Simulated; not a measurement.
Crystal: TaRu.

```
CELL_PARAMETERS angstrom
3.05300 0.00000 0.00000
0.00000 3.05300 0.00000
0.00000 0.00000 3.38900
ATOMIC_POSITIONS crystal
Ta 0.50000 0.50000 0.50000
Ru 0.00000 0.00000 0.00000
```

Below is the output of the program for this cell. Logs are shortened: lines on timing, memory, paths and dates and some standing lists are left out, and cuts for length are marked.

```text
Warning: RAYON_NUM_THREADS=2 ignored (pool sized by the plan → 2); use --threads N
Engine: dft, x86_64-unknown-linux-gnu
Pseudopotentials: kind: paw
Pseudopotential: Ta, paw, valence charge 13, recommended cutoff 420 eV (normal), Ta.paw
Pseudopotential: Ru, paw, valence charge 16, recommended cutoff 420 eV (normal), Ru.paw
Functional definition: PBEsol
  exchange = pbesol_x
  correlation = pbesol_c
Crystal: 2 atoms, lattice volume = 31.588 Å³
Basis set: ecut = 420 eV, 643 PW (Γ), exchange–correlation on 48×48×48 points (8 copies of the dense FFT grid, shifted against one another)
Bands: 19, of which v1, the nominal top of the filled ones, is band 15 counted from 1 (14 counted from 0)
Symmetry: 16 space group operations
Space group: P4/mmm (ITA 123), of the structure as read, at distance tolerance 3.2e-5 Å
k-points: 75 of 648
Non-local potential: Ta, projectors of the file, l = 0: 3, l = 1: 2, l = 2: 2, l = 3: 1
Non-local potential: Ru, projectors of the file, l = 0: 3, l = 1: 2, l = 2: 2, l = 3: 1
PAW form: soft (Blöchl's): semilocal exchange-correlation on the pseudo side does not see the compensation charge
PAW frozen core: Ta, regenerated for the run's functional, and the local potential with it (the file was generated under x = pbe(κ = 0.804, μ = 0.2195149727645171), c = pbe(β = 0.06672455060314922))
PAW frozen core: Ru, regenerated for the run's functional, and the local potential with it (the file was generated under x = pbe(κ = 0.804, μ = 0.2195149727645171), c = pbe(β = 0.06672455060314922))
PAW one-centre angular grid: Ta, 590 points (default); XC on 64 Gauss nodes
PAW one-centre angular grid: Ru, 590 points (default); XC on 64 Gauss nodes
Initial density: superposition of atomic densities (neutral atoms: chi_scale 0, normalization atom), corrected by the library's trained network
Initial wavefunctions: pseudopotential atomic-orbital guess
Functional: x = pbesol(κ = 0.804, μ = 0.12345679012345678), c = pbesol(β = 0.046)
SCF iter   1: F=—  HF=-15623.585430 eV  |F-HF|=—  |Δ(HF+E_count)|=         —  Δρ=1.03e-2  dr2=4.14e-2  ethr=1.77e-3  ⟨swp⟩=5.5  Hψ=6119  notcnv=0
preconditioner: auto → none  [metal: Δε(μ)=0.016 eV  Ē_g=5.567 eV  σ=0.050 eV  W_gap=0.08  n_scr=6 (ndim 8)  ℏωp=23.8 eV  f_vac=0.000  D(μ)=2.62/eV (n_scr^D=28)  sad-step TF]
SCF iter   2: F=—  HF=-15623.582191 eV  |F-HF|=—  |Δ(HF+E_count)|=   3.24e-3  Δρ=5.66e-3  dr2=1.45e-2  ethr=1.43e-4  ⟨swp⟩=1.5  Hψ=2131  notcnv=0
SCF iter   3: F=—  HF=-15623.580405 eV  |F-HF|=—  |Δ(HF+E_count)|=   1.79e-3  Δρ=7.92e-4  dr2=2.23e-4  ethr=4.99e-5  ⟨swp⟩=1.2  Hψ=1446  notcnv=0
SCF iter   4: F=—  HF=-15623.580370 eV  |F-HF|=—  |Δ(HF+E_count)|=   3.42e-5  Δρ=1.29e-4  dr2=2.35e-6  ethr=7.70e-7  ⟨swp⟩=2.1  Hψ=2373  notcnv=0
SCF iter   5: F=—  HF=-15623.580392 eV  |F-HF|=—  |Δ(HF+E_count)|=   2.14e-5  Δρ=1.80e-5  dr2=1.30e-7  ethr=8.12e-9  ⟨swp⟩=2.0  Hψ=2511  notcnv=0
SCF iter   6: F=-15623.580392 eV  HF=-15623.580392 eV  |F-HF|=1.66e-9  |Δ(HF+E_count)|=   4.58e-8  Δρ=4.40e-6  dr2=2.64e-9  ethr=3.45e-10  ⟨swp⟩=4.1  Hψ=5032  notcnv=0
the search or the solves at the SCF's close seem to have found levels that the self-consistency loop had missed (the run counts 1). By its estimate they hold under 1e-12 electrons; where the run keeps them, the occupations were computed again with them
SCF 1 converged in 6 iterations: F = -15623.580392 eV  dr2 = 2.64e-9
  greatest PAW one-centre occupation: 1.000 electrons in one spin orbital (limit 2), on the Ta atom at site 0 (counted from 0), in its partial waves of l = 0
SCF converged after 6 iterations
Free energy (F): -15623.580392 eV
Harris-Foulkes:  -15623.580392 eV  (|F-HF|=1.66e-9)
Internal energy: -15623.559249 eV  (E = F + TS)
E sigma→0 (E₀):  -15623.569820 eV
Entropy (-TS):   -0.021143 eV (-10.572 meV/atom)
Fermi energy:    21.318346 eV
--- Per-component energies (eV) ---
  E_band       = -175.112859
  E_kinetic    = 880.053469
  E_local      = -1926.591772  (includes V_loc(G=0)·N_el)
  E_nonlocal   = 361.817041
  E_hartree    = 644.935752
  E_xc         = -406.573330
  E_vxc        = -442.624241  (∫ρ·V_xc dr)
  E_paw        = -11671.953167  (= ΣΔE_a)
  E_vpaw       = -337.638638  (= ΣTr[D̂ρ^β])
  E_aug_tail   = -0.000046  (compensation charges beyond the density's cutoff)
  E_ewald      = -3505.714138
  E_core_change = 0.466942  (= ΣΔE_core)
  E_smearing   = -0.021143  (= −TS)
  E_closure    = -0.000000  (closes the sum)
  Σ components = -15623.580392   (vs F -15623.580392, Δ=0.00e0)
--- Forces (eV/Å), atoms counted from 1 ---
  atom   1  Ta     0.00000000     0.00000000     0.00000000
  atom   2  Ru    -0.00000000    -0.00000000     0.00000000
  max |Σ_I F_I| component: 2.19e-29 eV/Å
--- Stress (GPa, compression-positive) ---
       -5.353265       0.000000       0.000000
        0.000000      -5.353265       0.000000
        0.000000       0.000000      -4.477426
  P = ⅓ Tr σ = -5.0613 GPa (-50.613 kbar)
--- Band table (eV; the first three rows and the last of 75) ---
  k-point 0: bands = ["-51.5863", "-47.0537", "-21.6149", "-21.5602", "-21.5602", "-13.4796", "-13.3430", "-13.3430", "12.5959", "15.4173", "15.6421", "18.9209", "18.9209", "19.7802", "21.7298", "23.0699", "25.6244", "25.7370", "25.7370"]
  k-point 1: bands = ["-51.5856", "-47.0535", "-21.6198", "-21.5585", "-21.5585", "-13.5092", "-13.3447", "-13.3447", "12.8968", "15.6211", "15.7919", "18.9672", "18.9672", "19.8627", "21.3760", "23.0194", "24.9540", "24.9540", "25.4484"]
  k-point 2: bands = ["-51.5838", "-47.0532", "-21.6318", "-21.5545", "-21.5545", "-13.5802", "-13.3489", "-13.3489", "13.7384", "16.1219", "16.2280", "19.1120", "19.1120", "20.0812", "20.4886", "22.6903", "23.6133", "23.6133", "25.0122"]
  k-point 74: bands = ["-51.5581", "-47.0094", "-21.6910", "-21.6896", "-21.6239", "-13.7410", "-13.7380", "-13.5860", "17.4273", "17.6029", "17.8594", "18.3208", "18.6313", "18.6619", "20.9021", "21.6670", "24.9805", "26.0631", "29.0844"]
```

Task: Write the input and the command behind it.

Result: Single point with PBEsol, no spin polarisation. The files as run (others can give the same):

input.yaml
```yaml
crystal:
  lattice:
    - [3.053, 0.0, 0.0]
    - [0.0, 3.053, 0.0]
    - [0.0, 0.0, 3.389]
  atoms:
    - { symbol: Ta, position: [0.5, 0.5, 0.5] }
    - { symbol: Ru, position: [0.0, 0.0, 0.0] }
hamiltonian:
  xc: pbesol
  pseudopotentials: { kind: paw }
kpoints:
  mp_grid: { grid: [9, 9, 8] }
scf:
  occupations: { method: fermi_dirac, width: 0.05 }
output:
  forces: true
  stress: true
  eigenvalues: true
```

Potentials or basis: built-in PAW.
Launch:
```bash
$ dft run input.yaml --threads 2 --pin off --max-ram 5632MiB --backend cpu --events-out ev --progress --plain --runs-dir out
```

Caveat: the PAW data sets come from PBE, with cores solved anew for the run's functional, which leaves a small shift of forces and pressure.
